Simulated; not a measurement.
Working through an SCF with some post-processing of Cs2HfCl6, space group Fm-3m

Program: the DFT code, driven from Python.

At the Python prompt:
```pycon
>>> from pathlib import Path
>>> import dft as az
>>> from ase.io.cube import read_cube_data
>>> from ase.units import Bohr
>>> import numpy as np
>>> from pymatgen.core import Structure
>>> from pymatgen.core import Lattice, Structure
>>> from pymatgen.io.ase import AseAtomsAdaptor
>>> from scipy.ndimage import map_coordinates
>>> pmg_structure = Structure(
...     Lattice([(0.0, 5.241666, 5.241666), (5.241666, 0.0, 5.241666), (5.241666, 5.241666, 0.0)]),
...     ["Cs", "Cs", "Hf", "Cl", "Cl", "Cl", "Cl", "Cl", "Cl"],
...     [
...         (0.75, 0.75, 0.75),
...         (0.25, 0.25, 0.25),
...         (0.0, 0.0, 0.0),
...         (0.766276, 0.766276, 0.233724),
...         (0.766276, 0.233724, 0.766276),
...         (0.233724, 0.766276, 0.233724),
...         (0.233724, 0.233724, 0.766276),
...         (0.233724, 0.766276, 0.766276),
...         (0.766276, 0.233724, 0.233724),
...     ],
... )
>>> structure = az.Crystal.from_ase(AseAtomsAdaptor.get_atoms(pmg_structure))
>>> structure.resolved().tree()["lattice"]
((0.0, 5.241666, 5.241666), (5.241666, 0.0, 5.241666), (5.241666, 5.241666, 0.0))
>>> setup = (
...     structure.calculation()
...     .functional("pbesol", dispersion="d4")
...     .kpoints(2, center="gamma")
...     .occupations("fixed")  # whole-number filling, right only where there is a gap
...     .accuracy("low")
...     .compute(density=True, density_of_states={"energy_step": 0.1, "projected": True}, output_files={"volumetric_format": ["cube", "npy"]})
...     .cutoff_correction(756)
... )
>>> result = setup.run()
DeckWarning: basis.ecutwfc = 420 eV, auto-derived from the records' recommended cutoffs: set by Cs (normal level)
>>> summary = result.report
>>> [(site.symbol, site.position_frac.round(4).tolist()) for site in result.lattice.sites]
[(<Element.CS: 'Cs'>, [0.75, 0.75, 0.75]), (<Element.CS: 'Cs'>, [0.25, 0.25, 0.25]), (<Element.HF: 'Hf'>, [0.0, 0.0, 0.0]), (<Element.CL: 'Cl'>, [0.7663, 0.7663, 0.2337]), (<Element.CL: 'Cl'>, [0.7663, 0.2337, 0.7663]), (<Element.CL: 'Cl'>, [0.2337, 0.7663, 0.2337]), (<Element.CL: 'Cl'>, [0.2337, 0.2337, 0.7663]), (<Element.CL: 'Cl'>, [0.2337, 0.7663, 0.7663]), (<Element.CL: 'Cl'>, [0.7663, 0.2337, 0.2337])]
>>> summary["n_iterations"], summary["closed_by"]
(7, 'deck_thresholds')
>>> summary["n_kpoints"], summary["n_symmetry_ops"], summary["n_pw"]
(3, 48, 5601)
>>> energy = summary["free_energy_ev"]
>>> print("Cs2HfCl6: {:.6f} eV = {:.6f} Ry = {:.6f} Ha".format(energy, energy / 13.605693, energy / 27.211386))
Cs2HfCl6: -33153.509775 eV = -2436.738046 Ry = -1218.369023 Ha
>>> print("Fermi level {:.4f} eV, {} k-points, {} symmetry operations".format(summary["fermi_energy_ev"], summary["n_kpoints"], summary["n_symmetry_ops"]))
Fermi level 2.4180 eV, 3 k-points, 48 symmetry operations
>>> final = Structure(result.lattice.cell_ang, [s.symbol for s in result.lattice.sites], [s.position_frac for s in result.lattice.sites])
>>> # the grid holds the pseudo-density, which differs from the true one inside the cores
>>> rho = result.density()
>>> total = sum(channel.density_e_per_ang3 for channel in rho.channels[:2])
>>> grid_cell = np.asarray(rho.fft_grid_basis) @ result.lattice.cell_ang
>>> partner = min(final.get_neighbors(final[0], 5.0), key=lambda n: n.nn_distance)
>>> line = np.linspace(final[0].coords, partner.coords, 9)
>>> points = (line @ np.linalg.inv(grid_cell)) * rho.dims
>>> values = map_coordinates(total, points.T, order=3, mode="grid-wrap")
>>> print(f"from {final[0].specie} to {partner.specie}, {partner.nn_distance:.3f} A")
from Cs to Cl, 3.710 A
>>> for t, value in zip(np.linspace(0, partner.nn_distance, 9), values):
...     print(f"{t:7.3f} A  {value:9.4f} e/A^3")
...
  0.000 A    -0.0673 e/A^3
  0.464 A     0.8219 e/A^3
  0.928 A     0.8782 e/A^3
  1.391 A     0.1814 e/A^3
  1.855 A     0.0485 e/A^3
  2.319 A     0.1265 e/A^3
  2.783 A     0.6937 e/A^3
  3.247 A     1.7670 e/A^3
  3.710 A    -0.2677 e/A^3
>>> dos = result.density_of_states()
>>> energy = np.asarray(dos.energies_ev) - dos.fermi_ev
>>> projected = result.projected_density_of_states()
>>> # electrons in each projected shell, from the curves below the Fermi level
>>> step = energy[1] - energy[0]
>>> for index, site in enumerate(projected.sites):
...     for shell in site.shells:
...         curve = sum(np.sum(part.g_bin_mean_per_ev, axis=0) for part in shell.curves)
...         print(f"site {index} {site.species:2s} {shell.label:3s} filled {curve[energy <= 0].sum() * step:7.3f}  at E_F {np.interp(0, energy, curve):7.3f} /eV")
...
site 0 Cs 5S  filled   1.988  at E_F   0.000 /eV
site 0 Cs 6S  filled   0.247  at E_F   0.000 /eV
site 0 Cs 5P  filled   5.981  at E_F   0.000 /eV
site 1 Cs 5S  filled   1.988  at E_F   0.000 /eV
site 1 Cs 6S  filled   0.247  at E_F   0.000 /eV
site 1 Cs 5P  filled   5.981  at E_F   0.000 /eV
site 2 Hf 5S  filled   1.978  at E_F   0.000 /eV
site 2 Hf 6S  filled   0.553  at E_F   0.000 /eV
site 2 Hf 5P  filled   5.997  at E_F   0.000 /eV
site 2 Hf 5D  filled   2.499  at E_F   0.000 /eV
site 2 Hf 4F  filled  13.999  at E_F   0.000 /eV
site 3 Cl 3S  filled   1.884  at E_F   0.000 /eV
site 3 Cl 3P  filled   5.492  at E_F   0.780 /eV
site 4 Cl 3S  filled   1.884  at E_F   0.000 /eV
site 4 Cl 3P  filled   5.492  at E_F   0.780 /eV
site 5 Cl 3S  filled   1.884  at E_F   0.000 /eV
site 5 Cl 3P  filled   5.492  at E_F   0.780 /eV
site 6 Cl 3S  filled   1.884  at E_F   0.000 /eV
site 6 Cl 3P  filled   5.492  at E_F   0.780 /eV
site 7 Cl 3S  filled   1.884  at E_F   0.000 /eV
site 7 Cl 3P  filled   5.492  at E_F   0.780 /eV
site 8 Cl 3S  filled   1.884  at E_F   0.000 /eV
site 8 Cl 3P  filled   5.492  at E_F   0.780 /eV
>>> # count neighbours out to a fixed multiple of the shortest distance
>>> for index, (site, neighbours) in enumerate(zip(final, final.get_all_neighbors(5.5))):
...     first = min(n.nn_distance for n in neighbours)
...     shell = [n for n in neighbours if n.nn_distance < 1.15 * first]
...     mean = sum(n.nn_distance for n in shell) / len(shell)
...     print(f"atom {index} {site.specie.symbol}: {len(shell)} neighbours within 1.15 of the shortest distance, mean {mean:.3f} A")
...
atom 0 Cs: 12 neighbours within 1.15 of the shortest distance, mean 3.710 A
atom 1 Cs: 12 neighbours within 1.15 of the shortest distance, mean 3.710 A
atom 2 Hf: 6 neighbours within 1.15 of the shortest distance, mean 2.450 A
atom 3 Cl: 1 neighbours within 1.15 of the shortest distance, mean 2.450 A
atom 4 Cl: 1 neighbours within 1.15 of the shortest distance, mean 2.450 A
atom 5 Cl: 1 neighbours within 1.15 of the shortest distance, mean 2.450 A
atom 6 Cl: 1 neighbours within 1.15 of the shortest distance, mean 2.450 A
atom 7 Cl: 1 neighbours within 1.15 of the shortest distance, mean 2.450 A
atom 8 Cl: 1 neighbours within 1.15 of the shortest distance, mean 2.450 A
>>> # cube files hold the density in electrons per cubic bohr
>>> folder = Path(result.write_results("cubes"))
>>> print("\n".join((folder / "rho.cube").read_text().splitlines()[: 6 + 6]))
dft rho
values in e/bohr^3 (x slowest, z fastest)
    9    0.000000    0.000000    0.000000
   50    0.000000    0.198106    0.198106
   50    0.198106    0.000000    0.198106
   50    0.198106    0.198106    0.000000
   55   55.000000   14.857970   14.857970   14.857970
   55   55.000000    4.952657    4.952657    4.952657
   72   72.000000    0.000000    0.000000    0.000000
   17   17.000000    9.905313    9.905313   15.180408
   17   17.000000    9.905313   15.180408    9.905313
   17   17.000000    9.905313    4.630219    9.905313
>>> values, cube_atoms = read_cube_data(str(folder / "rho.cube"))
>>> print("electrons from the file:", round(values.mean() * cube_atoms.get_volume() / Bohr ** 3, 3))
electrons from the file: 86.0
>>> # estimate of what a larger basis would gain, without a second SCF
>>> estimate = summary.get("cutoff_correction")
>>> if estimate:
...     print("towards {} eV the energy would change by {:.2f} meV/atom".format(estimate["reference_ecutwfc_ev"], 1000 * estimate["energy_ev"] / len(result.lattice.sites)))
...
towards 756.0 eV the energy would change by -0.42 meV/atom
```

These settings explore the input space; cutoff and mesh may be short of convergence. The run is spin-unpolarised. Semilocal gaps usually lie well under measured ones. With fixed filling the reported Fermi level is the top filled level among the k-points of the SCF. The k-point mesh is coarse, and energy and stress weren't tested for convergence. Only differences from the Fermi energy are physical; the zero of the scale is a convention. Projections exist only for the shells that the potentials hold, some of them semicore, and samples at single energies can miss narrow peaks. The empty d shell of the heavier alkali and alkaline-earth atoms, which makes much of a conduction band, may have no channel. The crystal has a gap of about 4.14 eV on the mesh; bins of finite width blur the band edges. Spin-orbit coupling, which matters for elements this heavy, is left out. Densities and potentials on the grid are those of the valence electrons, and inside the cores they hang on the potentials used. This cell is a computed structure, which may not be the phase found in nature. Warnings are shown shortened and without file and line. The computed bands are complete only to about 7.1 eV above the Fermi level; beyond that the density of states is undercounted. Timing: 13 s on 1 thread of Intel(R) Xeon(R) Platinum 8259CL CPU @ 2.50GHz (Skylake/Cascade Lake), with other jobs on the host, peak memory 0.66 GiB.

(Lines on the test bed's own set-up are left out of the output.)
